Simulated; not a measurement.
## Random displacements in W3N4

Method: DFT PBEsol, scalar-relativistic, plane waves, PAW. Cutoff 420 eV, Γ-centred 10×10×10 k-points, Gaussian smearing of 0.15 eV. Spin–orbit coupling is left out, which can shift energies with elements as heavy as these. No spin polarisation. Energies are free energies at this smearing, counted from the undisturbed cell; pressure is positive in compression.

Reference structure (relaxed at this level; it needn't be the usual structure):

```
CELL_PARAMETERS angstrom
4.17987 0.00000 0.00000
0.00000 4.17987 0.00000
0.00000 0.00000 4.17987
ATOMIC_POSITIONS crystal
W 0.50000 0.50000 0.00000
W 0.00000 0.50000 0.50000
W 0.50000 0.00000 0.50000
N 0.50000 0.50000 0.50000
N 0.50000 0.00000 0.00000
N 0.00000 0.50000 0.00000
N 0.00000 0.00000 0.50000
```

The atoms are displaced (Å, in the unstrained cell):

```tsv
atom	ux	uy	uz
W1	0.097	0.256	-0.229
W2	0.069	-0.096	-0.089
W3	0.044	-0.251	0.116
N4	0.242	-0.160	0.141
N5	-0.260	0.040	0.097
N6	-0.252	-0.051	0.123
N7	0.061	0.263	-0.159
```

Strain (Voigt, engineering shear): (0.0047, 0.0032, -0.0011, -0.0797, -0.0793, -0.0297).

**Question.** What are the energy change, the stress and the forces?

**Answer.** ΔE = 541.9 meV/atom; stress (xx, yy, zz, yz, xz, xy; compression positive) (19.54, 40.86, 48.42, 11.39, 7.09, -7.51) GPa.
| atom | Fx (eV/Å) | Fy | Fz |
| --- | --- | --- | --- |
| W1 | -5.38 | -1.04 | 8.95 |
| W2 | 1.65 | 5.59 | 2.27 |
| W3 | -2.00 | 5.07 | -1.34 |
| N4 | -0.34 | -3.31 | -8.09 |
| N5 | 1.54 | 0.57 | -0.76 |
| N6 | 4.79 | 0.11 | -2.59 |
| N7 | -0.26 | -6.98 | 1.56 |

Cost: 1 run of about 0.6 core-minutes, on AMD EPYC 9R45 (Zen 5) (shared hosts).